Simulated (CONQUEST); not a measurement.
# BP under changes of volume

One of the cells (11.682 Å³/atom); the others are scaled copies at fixed shape and fractional positions:

```
P B
1.0
     3.20885    0.00000    0.00000
     0.00000    3.20885    0.00000
     0.00000    0.00000    4.53800
P B
2 2
Direct
  0.00000 0.50000 0.25000
  0.50000 0.00000 0.75000
  0.00000 0.00000 0.00000
  0.50000 0.50000 0.50000
```

| Item | Value |
| --- | --- |
| Program | CONQUEST 1.3 |
| Functional | PBEsol |
| Potentials or basis | PseudoDojo NC PBEsol, DZP, grid of 32 × 32 × 48 points |
| k mesh | 8 × 8 × 6 |
| Occupations | fermi-dirac, width 0.05 eV |
| Spin | no spin polarisation |

```tsv
volume (Å³/atom)	energy over the lowest point (meV/atom)	pressure (GPa)	gap on the mesh (eV)
10.981	27.20	12.1	1.04
11.214	?	?	?
11.448	3.65	4.2	1.09
11.682	0.00	0.9	1.11
11.915	1.18	-2.4	1.14
12.149	6.88	-5.3	1.16
12.383	16.51	-7.8	1.19
```

Q: What does the run at 11.214 Å³/atom give?

A: Energy over the lowest point 12.54 meV/atom; pressure 8.0 GPa; gap on the mesh 1.06 eV.

Worked out: A Birch-Murnaghan fit of order 3 (a polynomial in V^(-2/3)) to the other rows has its minimum at 11.74 Å³/atom with B0 = V·E''(V) = 163 GPa and B' = 3.5. It gives 12.56 meV/atom at 11.214 Å³/atom, against the run's 12.54, and -dE/dV = 8.0 GPa, against 8.0. A straight line through the other rows of the gap, of slope 1.23 eV per unit of ln V, gives 1.06 eV, against the run's 1.06.

Energies are extrapolated to zero smearing.

Caveats: the basis of atomic orbitals isn't converged, which shifts pressures, moduli and gaps; the run breaks the cell's symmetry a little (some runs).

A mesh can miss the band edges.

Time and hardware: 7 timed runs behind this (PBEsol equation of state) took 42 to 50 s of wall time each (median 45 s), on one thread of Intel Xeon 6975P-C (Granite Rapids). Launch command: `Conquest`. The hosts were shared with other jobs.
